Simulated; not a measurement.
**From CsCdCl3 to CsCdBr3**

```
Cs Cl Cd
1.0
     7.55907    0.00000    0.00000
    -3.77954    6.54635    0.00000
     0.00000    0.00000    6.46767
Cs Cl Cd
2 6 2
Direct
  0.66670 0.33330 0.25000
  0.33340 0.66670 0.75000
  0.16670 0.83330 0.25000
  0.33340 0.16670 0.75000
  0.16670 0.33340 0.25000
  0.83330 0.16670 0.75000
  0.66660 0.83330 0.25000
  0.83330 0.66660 0.75000
  0.00000 0.00000 0.00000
  0.00000 0.00000 0.50000
```

Method: PBE, PAW datasets, plane waves to 420 eV, 4×4×4 Γ-centred mesh, fermi-dirac occupations of width 0.100 eV. Spin: none. Single points at fixed atoms.

Now every Cl is replaced by Br on the same fractional sites, and the cell goes from 32.00 to 37.36 Å³ an atom (a = 7.959 Å, b = 7.959 Å, c = 6.810 Å, α = 90.00°, β = 90.00°, γ = 120.00°; 4×4×4 Γ-centred mesh, fermi-dirac occupations of width 0.100 eV).

**Question.** Give the results for both cells and read them.

**Answer.** The runs give:

```
                  quantity  CsCdCl3  CsCdBr3
      gap on the mesh (eV)     3.42     2.75
            pressure (GPa)     -0.8     -0.7
formation energy (eV/atom)   -1.526   -1.280
```

Mean Bader charges in e: Cl -0.66 becomes Br -0.62; Cs +0.89 → +0.87, Cd +1.10 → +0.97. Br is less electronegative than Cl (Pauling 2.96 against 3.16); its site moves by +0.05 e an atom, and Cd by -0.13. The gap on the mesh goes from 3.42 to 2.75 eV. At these unrelaxed cells the formation energy of CsCdCl3 is the lower, by 0.25 eV an atom.

Origins: CsCdCl3, a known structure type with other elements put in, at an estimated volume; CsCdBr3, a database entry at a slightly scaled volume. An invented cell need not be a known compound.

Caveats: atoms and cells are not relaxed; pressure is positive in compression; a dash marks a value that doesn't apply or isn't given.

Of two timed runs behind this (inputs of 10 atoms), the shorter took 92 s of wall time and the longer 1.9 min, on one thread (processor not recorded). The program was a development build.
